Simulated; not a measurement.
**RbFe2As2: magnetic order and moments**

An exercise on one series of results from a longer session: the logs are not shown, and one member is left open.

Method: DFT PBE, scalar-relativistic, plane waves, PAW.

1 further run of the same task is left out (set aside as unsound or not needed).

### Starting point

It takes space group I4/mmm (No. 139, tetragonal). Conventional cell: a = 3.638 Å, b = 3.638 Å, c = 15.423 Å, α = 90.00°, β = 90.00°, γ = 90.00°. Around Rb (site symmetry 4/mmm) lie 8 As at 3.46 Å and 4 Rb at 3.64 Å. Around Fe (site symmetry -4m2) lie 4 As at 2.38 Å and 4 Fe at 2.57 Å. As (site symmetry 4mm) is surrounded by 4 Fe at 2.38 Å.

Structure file:

```
Rb Fe As
1.0
    -1.81906    1.81906    7.71132
     1.81906   -1.81906    7.71132
     1.81906    1.81906   -7.71132
Rb Fe As
1 2 2
Direct
  0.00000 0.00000 0.00000
  0.75000 0.25000 0.50000
  0.25000 0.75000 0.50000
  0.34953 0.34953 0.00000
  0.65047 0.65047 0.00000
```

Source of the structure: the Materials Project (structure only). It is taken as it stands there.

### The base run, which the others are set against

The input, input.yaml:

```yaml
crystal:
  lattice:
    - [-1.81905672, 1.81905672, 7.71132188]
    - [1.81905672, -1.81905672, 7.71132188]
    - [1.81905672, 1.81905672, -7.71132188]
  atoms:
    - { symbol: Rb, position: [0.0, 0.0, 0.0] }
    - { symbol: Fe, position: [0.75, 0.25, 0.5], spin: 1.44 }
    - { symbol: Fe, position: [0.25, 0.75, 0.5], spin: 1.44 }
    - { symbol: As, position: [0.34952521, 0.34952521, 0.0] }
    - { symbol: As, position: [0.65047479, 0.65047479, 0.0] }
basis:
  ecutwfc: 420
kpoints:
  mp_grid: { grid: [14, 14, 14] }
hamiltonian:
  xc: pbe
scf:
  occupations: { method: gaussian, width: 0.1 }
output:
  forces: true
  stress: true
  eigenvalues: true
  populations: true
  write_density: true
  write_potential: true
  elf: true
  volumetric_format: npy
magnetization:
  spin_polarized: true
```

It was run beforehand and gave: -4388.3815 eV/atom at zero smearing, pressure 0.13 GPa, largest force 0.466 eV/Å, no gap on the mesh, site moments Fe +1.30 (×2), As -0.08 (×2) μB, in 15 SCF cycles and 4.8 min.

Set-up of the first run:

The input, input.yaml:

```yaml
crystal:
  lattice:
    - [-1.81905672, 1.81905672, 7.71132188]
    - [1.81905672, -1.81905672, 7.71132188]
    - [1.81905672, 1.81905672, -7.71132188]
  atoms:
    - { symbol: Rb, position: [0.0, 0.0, 0.0] }
    - { symbol: Fe, position: [0.75, 0.25, 0.5] }
    - { symbol: Fe, position: [0.25, 0.75, 0.5] }
    - { symbol: As, position: [0.34952521, 0.34952521, 0.0] }
    - { symbol: As, position: [0.65047479, 0.65047479, 0.0] }
basis:
  ecutwfc: 420
kpoints:
  mp_grid: { grid: [14, 14, 14] }
hamiltonian:
  xc: pbe
scf:
  occupations: { method: gaussian, width: 0.1 }
  lower_state_search: "off"
output:
  forces: true
  stress: true
  eigenvalues: true
```

The run is started by

```bash
> dft run input.yaml --threads 1 --pin off --max-ram 2560MiB --backend cpu --events-out ev --progress --plain --runs-dir out
```

Among the steps run: Start: no spin polarisation; Start: ferromagnetic; Start: large parallel starting moments; Start: antiferromagnetic in the cell, signs +-.

One table of the session follows, with a row left open; its other results are not shown here.

It belongs to the step «The magnetic starts in order of energy». 

| start | energy above the lowest (meV/atom) |
| --- | --- |
| ferromagnetic | 0.00 |
| large parallel starting moments | 0.00 |
| antiferromagnetic in the cell, signs +- | ? |
| no spin | 43.6 |

**Question.** Estimate the row for antiferromagnetic in the cell, signs +-.

**Answer.** energy above the lowest (meV/atom): 28.7. In the column «energy above the lowest (meV/atom)» it lies between large parallel starting moments (0.00) and no spin (43.6).

Limits of these values: Only these starts were tried, so a lower state is not ruled out.

Cost: 5 of the runs behind this (PBE single point; inputs of 5 atoms) took 48 s to 6.7 min of wall time each (median 4.8 min), on one thread of Arm Neoverse V1. The hosts were shared, and the program was a development build.
